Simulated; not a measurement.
Tl₃VSe₄ (I-43m) from a database of computed structures, relaxed with r2SCAN+rVV10. The symmetry is I-43m (No. 217, cubic); conventional cell a = 7.729 Å, 28.86 Å³ an atom. V has 4 Se at 2.28 Å; Tl has 4 Se at 3.16 Å; Se has 1 V at 2.28 Å and 3 Tl at 3.16 Å.

```
V Tl Se
1.0
    -3.86461    3.86461    3.86461
     3.86461   -3.86461    3.86461
     3.86461    3.86461   -3.86461
V Tl Se
1 3 4
Cartesian
  0.0000 0.0000 0.0000
  0.0000 0.0000 3.8646
  0.0000 3.8646 0.0000
  3.8646 0.0000 0.0000
  2.5481 2.5481 2.5481
  -1.3166 1.3166 1.3166
  1.3166 -1.3166 1.3166
  1.3166 1.3166 -1.3166
```

3 runs of the program on this cell differ in the functional (and in the settings that go with it). Levels are in eV from each run's valence top; v1 is the last filled band, c1 the first empty one.

Run A, mean stress +0.9 GPa (compression positive):
```
point     v4     v3     v2     v1    c1    c2
    Γ  -1.58  -1.58  -0.60  -0.60  2.47  2.47
    H  -0.27  -0.05  -0.05  -0.05  2.29  2.29
    N  -0.58  -0.51  -0.40   0.00  1.77  2.05
```

Run B, mean stress +0.7 GPa (compression positive):
```
point     v4     v3     v2     v1    c1    c2
    Γ  -1.90  -1.90  -0.68  -0.68  3.70  3.70
    H  -0.26  -0.07  -0.07  -0.07  3.27  3.27
    N  -0.67  -0.52  -0.49   0.00  2.99  3.13
```

Run C, mean stress +1.9 GPa (compression positive):
```
point     v4     v3     v2     v1    c1    c2
    Γ  -1.47  -1.47  -0.63  -0.63  2.30  2.30
    H  -0.32  -0.03  -0.03  -0.03  2.00  2.00
    N  -0.56  -0.52  -0.39   0.00  1.57  1.86
```

Question: Match the runs to PBE, r2SCAN, PBE0.

Answer: A is r2SCAN, B is PBE0, C is PBE. In order of the gap: PBE 1.57, r2SCAN 1.77, PBE0 2.99 eV.

No spin polarisation and no zero-point or thermal motion.

Spin-orbit coupling is left out; in compounds of Pb, Bi, Tl or Hg it can lower a gap by up to about 1 eV, split its edges or invert the bands.

The stress of a hybrid is loosely converged in these runs.

The meshes of the hybrids are coarse, so their gaps aren't converged to the digits shown.

Cost: 5 timed runs behind this (inputs of 8 atoms) took 16 s to 3.2 min of wall time each (median 17 s), on 4 threads of Arm Neoverse V1. Of these: PBE band structure, 17 s; r2SCAN single point, 17 s; r2SCAN+rVV10 relaxation, 36 s; PBE0 single point, 3.2 min. Launch command: `dft run input.yaml --threads 4 --pin off --max-ram 5529MiB --backend cpu --events-out ev --progress --plain --runs-dir out`. The times give a sense of scale, and aren't a controlled comparison. The hosts were shared with other jobs. The program was a development build.
